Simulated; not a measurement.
# What a change of settings does to a run on PbSe

The cell is COD entry 9008695, as deposited and not checked against the literature; nothing was relaxed. The listed cell was then made from it by scaling, straining or moving an atom.

First run: DFT, r2SCAN, all-electron LAPW, scalar-relativistic.

Command: `dft run input.yaml --threads 1 --pin off --max-ram 2048MiB --backend cpu --events-out ev --progress --plain --runs-dir out` The run took 17 s on 1 thread of AMD EPYC 7R43 64-Core Processor (Zen 3), with other jobs on the host, peak memory 0.49 GiB.

```yaml
crystal:
  lattice:
    - [0.0, 3.0207645214, 3.0207645214]
    - [3.0207645214, 0.0, 3.0207645214]
    - [3.0207645214, 3.0207645214, 0.0]
  atoms:
    - { symbol: Pb, position: [0.0, 0.0, 0.0] }
    - { symbol: Se, position: [0.5, 0.5, 0.5] }
kpoints:
  mp_grid: { grid: [9, 9, 9] }
scf:
  occupations: { method: fermi_dirac, width: 0.01 }
hamiltonian:
  xc: r2scan
  pseudopotentials: { kind: all_electron, lapw: { basis_error: 0.00025 } }
output:
  forces: true
  stress: true
  eigenvalues: true
```

Result: converged; pressure 3.98 GPa; gap on the k mesh 0.81 eV (the mesh can miss the band edges); 7 SCF iterations.

No spin–orbit coupling, which matters for the heavy atoms here.

A second run of a changed input logged this at its end:

```
Symmetry: 48 space group operations
Space group: Fm-3m (ITA 225), of the structure as read, at distance tolerance 3.8e-5 Å
k-points: 35 of 729
Non-local potential: Pb, projectors of the file, none
Non-local potential: Se, projectors of the file, none
Initial density: superposition of atomic densities (chi_scale 0.1, normalization cell, long waves kept (reshape's long-wave potential 0.00 eV rms))
Initial wavefunctions: plane waves of lowest kinetic energy (no species holds an atomic orbital)
Functional: x = r2scan, c = r2scan; τ floored in thin density (d = 2e-4 eV/Å³)
iter 1 solved again at ethr=1.52e-3 eV; its pass at ethr=1.00e-1 eV (dr2=9.13e-1 eV) is discarded
SCF iter   1: F=—  HF=-634272.948779 eV  |F-HF|=—  |Δ(HF+E_count)|=         —  Δρ=2.67e-2  dr2=9.13e-1  dr2_τ=1.02e0  ethr=1.52e-3  ⟨swp⟩=2.1  Hψ=7749  notcnv=0
preconditioner: auto → none  [insulator: Δε(μ)=0.999 eV  Ē_g=17.910 eV  σ=0.010 eV  W_gap=1.00  n_scr=14 (ndim 8)  ℏωp=22.4 eV  f_vac=0.105  D(μ)=0.00/eV (n_scr^D=0)  ε∞_Penn≈2.6]
iter 2 solved again at ethr=1.15e-5 eV; its pass at ethr=1.52e-3 eV (dr2=6.89e-3 eV) is discarded
SCF iter   2: F=—  HF=-634272.704461 eV  |F-HF|=—  |Δ(HF+E_count)|=   2.44e-1  Δρ=4.39e-3  dr2=6.91e-3  dr2_τ=1.01e-1  ethr=1.15e-5  ⟨swp⟩=2.5  Hψ=6820  notcnv=0
SCF iter   3: F=—  HF=-634272.698119 eV  |F-HF|=—  |Δ(HF+E_count)|=         —  Δρ=3.45e-3  dr2=1.14e-2  dr2_τ=6.29e-2  ethr=1.15e-5  ⟨swp⟩=3.0  Hψ=4209  notcnv=0
the basis was enlarged: its passes take 2.8 MiB over the memory plan, 1 of 1 planned eigensolver slots
Error: did not converge after 3 iterations: tau_residual = 6.29e-2 (threshold 1.00e-7), under the density mixer `msr1`, which `scf.mixing.algorithm: auto` chose by the deck's other keys (type `scf.mixing.algorithm: msr1` to keep it); raise `scf.max_iter`, which need not help a stalled SCF, or adjust the mixing (`scf.mixing`) or, under a smearing, its width (`scf.occupations.width`, in either direction: another width is another result); this SCF holds its density and magnetisation to the symmetry operations that it keeps, and cannot end on a state that breaks one of them: if the state sought breaks one, re-run with `crystal.symmetry.detect: false`, without `crystal.symmetry.time_reversal: true`, on a non-collinear deck whose state breaks time reversal, with `crystal.symmetry.time_reversal: false` beside it (there exact exchange or a DFT+U term alone can polarise the run; a magnetic state wants starting moments), where the deck allows it (that run may end on another state, and need not converge either) — the other mixer that `auto` picks from is left to try (`scf.mixing.algorithm: broyden`); it can need more iterations, either can converge an SCF that the other leaves open, and the two can end on different states; the input reference at `scf.mixing.algorithm` says more, and from which start to try it
```

What was wrong with the input?

Too few SCF iterations, by this change (others could give a like log):
```diff
@@ -11,4 +11,5 @@
 scf:
   occupations: { method: fermi_dirac, width: 0.01 }
+  max_iter: 3
 hamiltonian:
   xc: r2scan
```
